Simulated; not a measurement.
**Li2HfN2: the band gap up the ladder of functionals**

The task here is to estimate one member of a computed series from the others.

The runs shown are made with an electronic-structure code. PAW datasets, plane waves. (Simulation; spin polarisation is off.)

## Starting point

The cell was relaxed beforehand with r2SCAN.

Space group P-3m1 (No. 164), trigonal; conventional cell a = 3.244 Å, c = 5.423 Å, 9.88 Å³ an atom. Li has 4 N at 2.07–2.14 Å and 3 Li at 2.26 Å; Hf has 6 N at 2.23 Å; N has 4 Li at 2.07–2.14 Å and 3 Hf at 2.23 Å.

The structure in full:

```cif
data_structure
_symmetry_space_group_name_H-M 'P-3m1'
_symmetry_Int_Tables_number 164
_cell_length_a 3.2438
_cell_length_b 3.2438
_cell_length_c 5.4229
_cell_angle_alpha 90.000
_cell_angle_beta 90.000
_cell_angle_gamma 120.000
_cell_volume 49.42
loop_
_atom_site_label
_atom_site_type_symbol
_atom_site_symmetry_multiplicity
_atom_site_Wyckoff_symbol
_atom_site_fract_x
_atom_site_fract_y
_atom_site_fract_z
_atom_site_occupancy
Li1 Li 2 d 0.66667 0.33333 0.38347 1
Hf1 Hf 1 a 0.00000 0.00000 0.00000 1
N1 N 2 d 0.66667 0.33333 0.77842 1
```

The first run:

The input, input.yaml:

```yaml
crystal:
  lattice:
    - [3.2438082549, 0.0, 0.0]
    - [-1.6219041275, 2.8092203537, 0.0]
    - [0.0, 0.0, 5.4228839291]
  atoms:
    - { symbol: Li, position: [0.6666666667, 0.3333333333, 0.3834678931] }
    - { symbol: Li, position: [0.3333333333, 0.6666666667, 0.6165321069] }
    - { symbol: Hf, position: [0.0, 0.0, 0.0] }
    - { symbol: "N", position: [0.6666666667, 0.3333333333, 0.778423929] }
    - { symbol: "N", position: [0.3333333333, 0.6666666667, 0.221576071] }
kpoints:
  mp_grid: { grid: [12, 12, 6] }
  band_path:
    path:
      - [[0.0, 0.0, 0.0], [0.5, 3.302554839216e-17, -3.175115596794e-33], [0.3333333333333, 0.3333333333333, 5.34221771145e-19], [0.0, 0.0, 0.0], [5.706236564144e-36, -1.18481258573e-35, 0.5], [0.5, 3.316863092005e-17, 0.5], [0.3333333333333, 0.3333333333333, 0.5], [5.706236564144e-36, -1.18481258573e-35, 0.5]]
      - [[0.5, 3.316863092005e-17, 0.5], [0.5, 3.302554839216e-17, -3.175115596794e-33]]
      - [[0.3333333333333, 0.3333333333333, 0.5], [0.3333333333333, 0.3333333333333, 5.34221771145e-19]]
    npoints: 10
hamiltonian:
  xc: pbe
scf:
  occupations: { method: fermi_dirac, width: 0.02 }
  n_extra_bands: 5
output:
  forces: true
  stress: true
  eigenvalues: true
  write_density: true
  write_potential: true
  elf: true
  volumetric_format: npy
```

The run is started by

```bash
$ dft run input.yaml --threads 4 --pin off --max-ram 5529MiB --backend cpu --events-out ev --progress --plain --runs-dir out
```

Steps of the session up to this table: PBE bands along the symmetry lines; r2SCAN at the same geometry; HSE06 at the same geometry; Single point with PBE+SOC; PBE0 at the same geometry; LDA; Single point with DDH-PBE0; r2SCAN0 at the same geometry.

One of the session's tables, all rows but one given; the rest of the session is left out.

```
   level  gap (eV)
     PBE      1.87
  r2SCAN      2.27
   HSE06      2.93
 PBE+SOC      1.83
    PBE0      3.64
     LDA         ?
DDH-PBE0      2.84
 r2SCAN0      3.93
```

Q: Estimate the row for LDA from the others.

**Answer.** gap (eV): 1.75. In the column «gap (eV)» it is the lowest.

Meshes: PBE 12×12×6, r2SCAN 12×12×6, HSE06 6×6×4, PBE+SOC 12×12×6, PBE0 6×6×4, LDA 12×12×6, DDH-PBE0 6×6×4, r2SCAN0 6×6×4

The gap runs from 1.75 eV (LDA) to 3.93 eV (r2SCAN0). Against HSE06, PBE is short by 1.06 eV, at 64 % of it, and r2SCAN 77 %. PBE0 lies 0.71 eV above HSE06, which differs from it by screening the long-range exchange.

Caveats from the session: Warnings in the runs' records: stress scf threshold loose, stress exchange threshold loose.

Cost: 8 timed runs behind this (inputs of 5 atoms) took 1.4 to 45 s of wall time each (median 16 s), on 4 threads of Intel Xeon 6975P-C (Granite Rapids). For example: PBE band structure, 1.4 s; LDA single point, 1.7 s; r2SCAN single point, 2.4 s; HSE06 single point, 25 s; PBE0 single point, 25 s; r2SCAN0 single point, 36 s. Each time covers all that its run computed. The hosts were shared, so the times are rough. The program was a development build.
